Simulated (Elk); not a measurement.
**SnO2 (Cassiterite) in Elk: the effect of functional**

Crystal: SnO2 (Cassiterite).

```
Sn O
1.0
     4.73800    0.00000    0.00000
     0.00000    4.73800    0.00000
     0.00000    0.00000    3.18650
Sn O
2 4
Cartesian
  2.3690 2.3690 1.5933
  0.0000 0.0000 0.0000
  3.8240 0.9140 1.5933
  3.2830 3.2830 0.0000
  0.9140 3.8240 1.5933
  1.4550 1.4550 0.0000
```

Alike in all runs:

```yaml
Program: Elk 11.2.3 (patched build)
Task: band structure
Potentials_or_basis: APW+lo
rgkmax: 8
k_mesh: 6 × 6 × 8
Occupations: fermi-dirac, width 0.05 eV
Spin: no spin polarisation
```

```csv
functional,gap on the mesh (eV)
PBEsol,1.17
LDA,1.11
TB-mBJ,?
```

Task: What does the run with functional TB-mBJ give?

Result: gap on the mesh 3.16 eV.

Caveats: spin-orbit coupling is left out, which moves the levels of the heavy elements; some core charge leaks from the spheres; this is a model potential without an energy functional, so only levels have meaning (some runs).

Wall times with 6 atoms in the input: LDA band structure, 2.2 min; PBEsol band structure, 2.4 min; TB-mBJ band structure, 9.9 min. They ran on 8 threads of Arm Neoverse V1. Launch command: `OMP_NUM_THREADS=8 elk`. Each time covers all that its run computed. The hosts were shared with other jobs, which can slow a run.
